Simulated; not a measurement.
# One relaxed cell of RbAlF4 at several levels

A database entry relaxed whole under r2SCAN at zero pressure (Pmmn, No. 59):

```yaml
crystal:
  lattice:
    - [7.22692, 0.00000, 0.00000]
    - [0.00000, 7.24131, 0.00000]
    - [0.00000, 0.00000, 6.25600]
  atoms:
    - { symbol: Rb, position: [0.00000, 0.00000, 0.51597] }
    - { symbol: Rb, position: [0.50000, 0.50000, 0.48403] }
    - { symbol: Rb, position: [0.50000, 0.00000, 0.46274] }
    - { symbol: Rb, position: [0.00000, 0.50000, 0.53726] }
    - { symbol: Al, position: [0.75000, 0.75000, 0.00000] }
    - { symbol: Al, position: [0.25000, 0.25000, 0.00000] }
    - { symbol: Al, position: [0.75000, 0.25000, 0.00000] }
    - { symbol: Al, position: [0.25000, 0.75000, 0.00000] }
    - { symbol: F, position: [0.71162, 0.00000, 0.02148] }
    - { symbol: F, position: [0.28838, 0.00000, 0.02148] }
    - { symbol: F, position: [0.78838, 0.50000, 0.97852] }
    - { symbol: F, position: [0.21162, 0.50000, 0.97852] }
    - { symbol: F, position: [0.00000, 0.78953, 0.96705] }
    - { symbol: F, position: [0.00000, 0.21047, 0.96705] }
    - { symbol: F, position: [0.50000, 0.28953, 0.03295] }
    - { symbol: F, position: [0.50000, 0.71047, 0.03295] }
    - { symbol: F, position: [0.72566, 0.76130, 0.72034] }
    - { symbol: F, position: [0.27434, 0.23870, 0.72034] }
    - { symbol: F, position: [0.77434, 0.26130, 0.27966] }
    - { symbol: F, position: [0.22566, 0.73870, 0.27966] }
    - { symbol: F, position: [0.77434, 0.73870, 0.27966] }
    - { symbol: F, position: [0.22566, 0.26130, 0.27966] }
    - { symbol: F, position: [0.72566, 0.23870, 0.72034] }
    - { symbol: F, position: [0.27434, 0.76130, 0.72034] }
```

Its volume is 13.64 Å³ an atom, +0.9 % against the entry's 13.51, a cell as deposited in COD (1982).

Single points on this cell with plane-wave PAW DFT (r2SCAN 500 eV, hybrids 420 eV; fermi-dirac occupations of width 0.020 eV; no moments): r2SCAN on a 4×4×6 Γ-centred mesh; HSE06 on a 2×2×4 Γ-centred mesh; PBE0 on a 2×2×4 Γ-centred mesh.

Question: How do gap, pressure and charges move from level to level?

Answer: The runs give:

| level | gap (eV), or kind | pressure (GPa) | Bader charge of Rb (e) | Bader charge of Al (e) | Bader charge of F (e) |
| --- | --- | --- | --- | --- | --- |
| r2SCAN | 8.24 | 0.0 | +0.92 | +2.65 | -0.89 |
| HSE06 | 9.57 | 1.0 | +0.92 | +2.64 | -0.89 |
| PBE0 | 10.34 | 0.9 | +0.93 | +2.64 | -0.89 |

Under r2SCAN the gap is 8.24 eV, over mesh and band path. HSE06 moves it by +1.33 eV and PBE0 by +2.10 eV; PBE0 keeps its exact exchange at long range, which widens the gap over HSE06's by 0.77 eV on their common mesh.

Caveats: the relaxation kept the start's symmetry; HSE06 is read on its mesh and at the zone's corners, PBE0 on its mesh alone; hybrid pressures are good to a few tenths of a GPa; pressure is positive in compression.

Timing: 4 timed runs behind this (inputs of 24 atoms) needed 98 s to 4.7 min of wall time each, on 6 threads of Intel Xeon Platinum 8488C (Sapphire Rapids). Launch command: `dft run input.yaml --threads 6 --pin off --max-ram 14336MiB --backend cpu --events-out ev --progress --plain --runs-dir out`. The hosts were shared, so the times are rough. The program was a development build.
